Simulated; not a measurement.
The system is Bi2Se3 (Paraguanajuatite).

```xyz
5
Lattice="2.0715 1.1960 9.5453 -2.0715 1.1960 9.5453 0.0000 -2.3920 9.5453" Properties=species:S:1:pos:R:3 pbc="T T T"
Bi    0.0000    0.0000   17.1587
Bi    0.0000    0.0000   11.4773
Se    0.0000    0.0000   22.5738
Se    0.0000    0.0000    6.0622
Se    0.0000    0.0000    0.0000
```

```yaml
Program: an electronic-structure code
Task: relaxation of cell and atoms
Functional: RPBE
Potentials_or_basis: built-in PAW
Cutoff: "420 eV (not typed: the program's choice for these potentials)"
k_mesh: 8 × 8 × 8
Occupations: fermi-dirac, width 0.05 eV
Spin: no spin polarisation
```

At the start: volume 28.38 Å³/atom.

Task: Where does the relaxation end?

Result: It ends after 14 steps and the volume is 37.20 Å³/atom (+31.1 %); space group R-3m (No. 166, to 0.05 Å).

The path:
| step | energy change (eV) | largest force (eV/Å) | volume (Å³) |
| --- | --- | --- | --- |
| 1 | 0.0000 | 0.1607 | 141.89 |
| 2 | -0.1292 | 0.4894 | 162.89 |
| 3 | -0.2221 | 0.0997 | 163.16 |
| 4 | -0.2560 | 0.0929 | 164.34 |
| 5 | -0.2752 | 0.0230 | 169.15 |
| 6 | -0.2773 | 0.0421 | 171.86 |
| 7 | -0.2775 | 0.0087 | 172.08 |
| 8 | -0.2905 | 0.0099 | 172.08 |
| 9 | -0.2973 | 0.0098 | 175.44 |
| 10 | -0.3026 | 0.0132 | 181.64 |
| 11 | -0.3030 | 0.0311 | 185.01 |
| 12 | -0.3032 | 0.0021 | 185.07 |
| 13 | -0.3032 | 0.0008 | 185.98 |
| 14 | -0.3046 | 0.0005 | 185.98 |

Final structure:
```xyz
5
Lattice="2.1166 1.2220 11.9839 -2.1166 1.2220 11.9839 0.0000 -2.4441 11.9839" Properties=species:S:1:pos:R:3 pbc="T T T"
Bi    0.0000    0.0000   21.9977
Bi    0.0000    0.0000   13.9541
Se    0.0000    0.0000   27.4971
Se    0.0000    0.0000    8.4546
Se    0.0000    0.0000    0.0000
```

Caveat: the volume moved by over 15 %; the plane-wave basis is chosen anew once the cell has moved, so the energies of steps on either side of that aren't comparable; the volume moved by +31 % from the deposited cell, more than functionals usually miss; the PAW data sets come from PBE, with cores solved anew for the run's functional, which leaves a small shift of forces and pressure.

The RPBE cell relaxation behind this (5 atoms in its input) took 5.3 min of wall time on 2 threads of Intel Xeon at 2.5 GHz (Skylake/Cascade Lake), with a peak memory of 0.76 GiB. The command was `dft run input.yaml --threads 2 --pin off --max-ram 5632MiB --backend cpu --events-out ev --progress --plain --runs-dir out`. The host was shared, and the program was a development build.
